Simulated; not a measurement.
# Relaxing Al₉Ga₇N₁₆

Computed with DFT PBE, scalar-relativistic, plane waves, PAW. (420 eV cutoff, 2×2×2 k-mesh, shifted by half a step, Gaussian smearing of 0.01 eV, no spin polarisation)

What was changed: Al on a Ga site (Wyckoff letter a), charge +0, atoms relaxed at the host's cell.

In a supercell of 32 atoms the defect feels its periodic images.

Spin polarisation was left out.

Command:

```bash
dft run input.yaml --threads 4 --pin off --max-ram 6144MiB --backend cpu --events-out ev --progress --plain --runs-dir out
```

Input:

```yaml
crystal:
  lattice:
    - [-6.3365469572, 0.0, -4.4631407452]
    - [6.3365469572, 0.0, -4.4631407452]
    - [0.0, -6.3365469572, 4.4631407452]
  atoms:
    - { symbol: Al, position: [1.0, 0.75, 0.25] }
    - { symbol: Al, position: [0.25, 0.0, 0.75] }
    - { symbol: Al, position: [0.25, 0.5, 0.25] }
    - { symbol: Al, position: [0.75, 0.0, 0.25] }
    - { symbol: Al, position: [1.0, 0.25, 0.75] }
    - { symbol: Al, position: [0.5, 0.75, 0.75] }
    - { symbol: Al, position: [0.5, 0.25, 0.25] }
    - { symbol: Al, position: [0.75, 0.5, 0.75] }
    - { symbol: Al, position: [0.75, 0.75, 0.5] }
    - { symbol: Ga, position: [0.0, 0.0, 0.0] }
    - { symbol: Ga, position: [0.0, 0.5, 0.5] }
    - { symbol: Ga, position: [0.5, 0.0, 0.5] }
    - { symbol: Ga, position: [0.75, 0.25, 0.0] }
    - { symbol: Ga, position: [0.25, 0.75, 0.0] }
    - { symbol: Ga, position: [0.25, 0.25, 0.5] }
    - { symbol: Ga, position: [0.5, 0.5, 0.0] }
    - { symbol: "N", position: [0.0058625417, 0.7558625417, 0.5] }
    - { symbol: "N", position: [0.2558625417, 0.0058625417, 0.0] }
    - { symbol: "N", position: [0.2558625417, 0.5058625417, 0.5] }
    - { symbol: "N", position: [0.7558625417, 0.0058625417, 0.5] }
    - { symbol: "N", position: [0.0058625417, 0.2558625417, 0.0] }
    - { symbol: "N", position: [0.5058625417, 0.7558625417, 0.0] }
    - { symbol: "N", position: [0.5058625417, 0.2558625417, 0.5] }
    - { symbol: "N", position: [0.7558625417, 0.5058625417, 0.0] }
    - { symbol: "N", position: [0.9941374583, 0.9941374583, 0.25] }
    - { symbol: "N", position: [0.2441374583, 0.2441374583, 0.75] }
    - { symbol: "N", position: [0.2441374583, 0.7441374583, 0.25] }
    - { symbol: "N", position: [0.7441374583, 0.2441374583, 0.25] }
    - { symbol: "N", position: [0.9941374583, 0.4941374583, 0.75] }
    - { symbol: "N", position: [0.4941374583, 0.9941374583, 0.75] }
    - { symbol: "N", position: [0.4941374583, 0.4941374583, 0.25] }
    - { symbol: "N", position: [0.7441374583, 0.7441374583, 0.75] }
  host:
    lattice:
      - [3.1682734786, 0.0, 0.0]
      - [0.0, 3.1682734786, 0.0]
      - [0.0, 0.0, 4.4631407452]
    atoms:
      - { symbol: Al, position: [0.5, 0.5, 0.5] }
      - { symbol: Ga, position: [0.0, 0.0, 0.0] }
      - { symbol: "N", position: [0.5, 0.0, 0.7382749166] }
      - { symbol: "N", position: [0.0, 0.5, 0.2617250834] }
basis:
  ecutwfc: 420
  xc_grid: 2
kpoints:
  mp_grid: { grid: [2, 2, 2], shift: [0.5, 0.5, 0.5] }
hamiltonian:
  xc: pbe
scf:
  occupations: { method: gaussian, width: 0.01 }
output:
  forces: true
  stress: false
  eigenvalues: true
  charged_corrections:
    defect_position: [0.75, 0.75, 0.5]
    epsilon: [[9.6244, 0.0, 0.0], [0.0, 9.6244, 0.0], [0.0, 0.0, 9.6691]]
  write_density: true
  write_potential: true
  elf: true
  volumetric_format: npy
relax:
  adjacent_minimum: "off"
  f_tol: 0.025
  max_steps: 45
```

F is the free energy.

Steps:

| step | F − F(1) (eV) | largest force component (eV/Å) |
| --- | --- | --- |
| 1 | 0.0000 | 0.784 |
| 2 | -0.0850 | 0.391 |
| 3 | -0.1077 | 0.058 |
| 4 | -0.1088 | 0.010 |

Relaxed structure:

```xyz
32
Lattice="-6.3365 0.0000 -4.4631 6.3365 0.0000 -4.4631 0.0000 -6.3365 4.4631" Properties=species:S:1:pos:R:3 pbc="T T T"
Al   -1.5795   -1.5895   -6.6882
Al   -1.5795   -4.7471    2.2381
Al    1.5788   -1.5888   -2.2381
Al   -4.7571   -1.5895   -2.2251
Al   -4.7571   -4.7471   -2.2251
Al    1.5788   -4.7477   -2.2381
Al   -1.5788   -1.5888   -2.2381
Al   -1.5788   -4.7477   -2.2381
Al    0.0000   -3.1683   -4.4631
Ga    0.0000    0.0106    0.0003
Ga    3.1789   -3.1683   -0.0003
Ga   -3.1789   -3.1683   -0.0003
Ga   -3.1683    0.0000   -4.4631
Ga    3.1683    0.0000   -4.4631
Ga    0.0000   -3.1683    0.0000
Ga    0.0000   -0.0106   -4.4629
N     4.7985   -3.1683   -1.1380
N    -1.5826   -0.0032   -1.1716
N     1.5899   -3.1683   -1.1655
N    -4.7985   -3.1683   -1.1380
N     1.5826   -0.0032   -1.1716
N     1.5826    0.0032   -5.6347
N    -1.5899   -3.1683   -1.1655
N    -1.5826    0.0032   -5.6347
N     0.0000   -1.5784   -7.7608
N     0.0000   -4.7581    1.1655
N     3.1715   -1.5857   -3.2915
N    -3.1715   -1.5857   -3.2915
N    -3.1715   -4.7508   -3.2915
N     3.1715   -4.7508   -3.2915
N     0.0000   -1.6302   -3.3252
N     0.0000   -4.7063   -3.3252
```

The run converged. The run took of the order of 2 core-minutes.